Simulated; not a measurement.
La: the effect of target pressure

La:

```
CELL_PARAMETERS angstrom
3.75000 0.00000 0.00000
-1.87500 3.24760 0.00000
0.00000 0.00000 6.07000
ATOMIC_POSITIONS crystal
La 0.66667 0.33333 0.75000
La 0.33333 0.66667 0.25000
```

This isn't the form of La at room conditions, which is double hcp.

Alike in all runs:

| Quantity | Value |
| --- | --- |
| Program | unnamed code |
| Task | relaxation of cell and atoms |
| Functional | PBEsol |
| Potentials or basis | built-in PAW |
| Cutoff | 420 eV (not typed: the program's choice for these potentials) |
| k mesh | 8 × 8 × 5 |
| Occupations | fermi-dirac, width 0.05 eV |
| Spin | no spin polarisation |

Each run relaxes the cell or the atoms first.

| target pressure | relaxed volume (Å³/atom) |
| --- | --- |
| 0 GPa | 34.77 |
| 2 GPa | 32.09 |
| 5 GPa | ? |
| 10 GPa | 26.01 |
| 20 GPa | 22.72 |
| 30 GPa | 20.71 |

Problem. What does the run with target pressure 5 GPa give?

Solution. Relaxed volume 29.34 Å³/atom.

Worked out: A parabola through the other rows of the relaxed volume, of slope -0.774 Å³/atom per GPa there, gives 30.00 Å³/atom, against the run's 29.34.

Caveats: the plane-wave basis is chosen anew once the cell has moved, so the energies of steps on either side of that aren't comparable; the PAW data sets come from PBE, with cores solved anew for the run's functional, which leaves a small shift of forces and pressure; the volume moved by over 15 % (some runs).

Timing: 6 timed runs behind this (PBEsol cell relaxation; inputs of 2 atoms) needed 5.8 to 13 s of wall time each (median 9.9 s), on 2 threads of Arm Neoverse V1. Launch command: `dft run input.yaml --threads 2 --pin off --max-ram 5632MiB --backend cpu --events-out ev --progress --plain --runs-dir out`. The hosts were shared, and the program was a development build.
